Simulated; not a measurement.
**Two states of CaCrF6**

```
CELL_PARAMETERS angstrom
2.66020 1.53586 4.70387
-2.66020 1.53586 4.70387
0.00000 -3.07173 4.70387
ATOMIC_POSITIONS crystal
Cr 0.00000 0.00000 0.00000
Ca 0.50000 0.50000 0.50000
F 0.22000 0.63000 0.92500
F 0.92500 0.22000 0.63000
F 0.63000 0.92500 0.22000
F 0.78000 0.37000 0.07500
F 0.07500 0.78000 0.37000
F 0.37000 0.07500 0.78000
```

Single point with r2SCAN, with U_eff = 4.19 eV on Cr d (all-electron-ortho-atomic projectors). Cutoff 500 eV, PAW datasets, 4×4×4 Γ-centred k mesh, fermi-dirac filling (width 0.0845 eV).

State A: no moments (no spin polarisation). State B: Cr1 up (collinear spin).

Question: Compare the two self-consistent states.

Answer: State B is lower by 283.5 meV an atom at zero smearing.

| state | free energy (meV/atom) | largest moment in a small sphere (μB) | net moment (μB/cell) | gap on mesh (eV) | pressure (GPa) | largest force (eV/Å) |
| --- | --- | --- | --- | --- | --- | --- |
| A | 283.4 | 0.00 | 0.00 | 1.39 | -7.5 | 1.51 |
| B | 0.0 | 1.80 | 2.00 | 1.75 | -7.0 | 1.17 |

Origin: a database entry at a rescaled volume. Caveats: the state breaks the symmetry of the cell; atoms or cell far from equilibrium.

Of two timed runs behind this (inputs of 8 atoms), the shorter needed 62 s of wall time and the longer 77 s, on one thread (processor not recorded). The program was a development build.
